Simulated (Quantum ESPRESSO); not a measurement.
This Quantum ESPRESSO 7.5 run on Mo2C needs a look.

pw.in

```
&CONTROL
  calculation = 'scf'
  prefix = 'pwscf'
  outdir = './tmp'
  pseudo_dir = './pseudo'
  tprnfor = .true.
  tstress = .true.
  disk_io = 'nowf'
/
&SYSTEM
  ibrav = 0
  nat = 3
  ntyp = 2
  ecutwfc = 45
  ecutrho = 360
  nbnd = 24
  occupations = 'smearing'
  smearing = 'fd'
  degauss = 0.00367493
/
&ELECTRONS
  conv_thr = 6d-10
  electron_maxstep = 50
  mixing_beta = 2
  mixing_ndim = 1
/
ATOMIC_SPECIES
Mo    95.9500 mo_pbesol_v1.uspp.F.UPF
C     12.0110 c_pbesol_v1.2.uspp.F.UPF
CELL_PARAMETERS angstrom
   3.0560497016    0.0000000000    0.0000000000
  -1.5280248508    2.6466166768    0.0000000000
   0.0000000000    0.0000000000    4.6389568500
ATOMIC_POSITIONS crystal
Mo     0.6666666667    0.3333333333    0.7502315700
Mo     0.3333333333    0.6666666667    0.2497684300
C      0.0000000000    0.0000000000    0.5000000000
K_POINTS automatic
10 10 6 0 0 0
```

Potentials or basis: GBRV 1.5 PBEsol.

Command:

```console
$ OMP_NUM_THREADS=1 mpirun -n 2 pw.x -nk 2 -in pw.in > pw.out
```

pw.out:

```text
This program is part of the open-source Quantum ESPRESSO suite
     for quantum simulation of materials; please cite
         "P. Giannozzi et al., J. Phys.:Condens. Matter 21 395502 (2009);
         "P. Giannozzi et al., J. Phys.:Condens. Matter 29 465901 (2017);
         "P. Giannozzi et al., J. Chem. Phys. 152 154105 (2020);
     in publications or presentations arising from this work. More details at

     Message from routine setup:
     using ibrav=0 with symmetry is DISCOURAGED, use correct ibrav instead

     K-points division:     npool     =       2
     Subspace diagonalization in iterative solution of the eigenvalue problem:
     a serial algorithm will be used

     G-vector sticks info
     --------------------
     sticks:   dense  smooth     PW     G-vecs:    dense   smooth      PW
     Sum         835     421    121                29195    10393    1761

     Using Slab Decomposition

     bravais-lattice index     =            0
     lattice parameter (alat)  =       5.7751  a.u.
     unit-cell volume          =     253.2027 (a.u.)^3
[... 66 lines left out ...]
        k(    2) = (   0.0000000   0.0000000   0.1097966), wk =   0.0066667
        k(    3) = (   0.0000000   0.0000000   0.2195932), wk =   0.0066667
        k(    4) = (   0.0000000   0.0000000  -0.3293898), wk =   0.0033333
        k(    5) = (   0.0000000   0.1154701   0.0000000), wk =   0.0200000
        k(    6) = (   0.0000000   0.1154701   0.1097966), wk =   0.0200000
[... 64 lines left out ...]
        k(   71) = (  -0.2000000   0.4618802  -0.1097966), wk =   0.0400000
        k(   72) = (  -0.2000000   0.4618802  -0.2195932), wk =   0.0400000

     Dense  grid:    29195 G-vectors     FFT dimensions: (  36,  36,  54)

     Smooth grid:    10393 G-vectors     FFT dimensions: (  25,  25,  40)

     Initial potential from superposition of free atoms

     starting charge      31.9980, renormalised to      32.0000
     Starting wfcs are   30 randomized atomic wfcs

     Self-consistent Calculation

     iteration #  1     ecut=    45.00 Ry     beta= 2.00
     Davidson diagonalization with overlap
     ethr =  1.00E-02,  avg # of iterations =  2.8

     negative rho (up, down):  5.669E-04 0.000E+00
[... 271 lines left out ...]
     Davidson diagonalization with overlap
     c_bands:  2 eigenvalues not converged
     c_bands:  2 eigenvalues not converged
     c_bands:  1 eigenvalues not converged
     c_bands:  3 eigenvalues not converged
     c_bands:  1 eigenvalues not converged
     c_bands:  1 eigenvalues not converged
     c_bands:  3 eigenvalues not converged
     c_bands:  1 eigenvalues not converged
     c_bands:  2 eigenvalues not converged
     c_bands:  1 eigenvalues not converged
     c_bands:  1 eigenvalues not converged
     c_bands:  1 eigenvalues not converged
     c_bands:  2 eigenvalues not converged
     c_bands:  3 eigenvalues not converged
```

Question: What happened, and what is wrong with the input?

Answer: The calculation hadn't finished when its time ran out. The input holds a flaw that was put in on purpose: mixing far too strong (mixing_beta = 2; mixing_ndim = 1).

Run time: the PBEsol single point behind this (3 atoms in its input) was stopped at its time limit after 3.3 min of wall time on 2 MPI ranks of Intel Xeon at 2.5 GHz (Skylake/Cascade Lake). The host was shared with other jobs, which can slow a run.
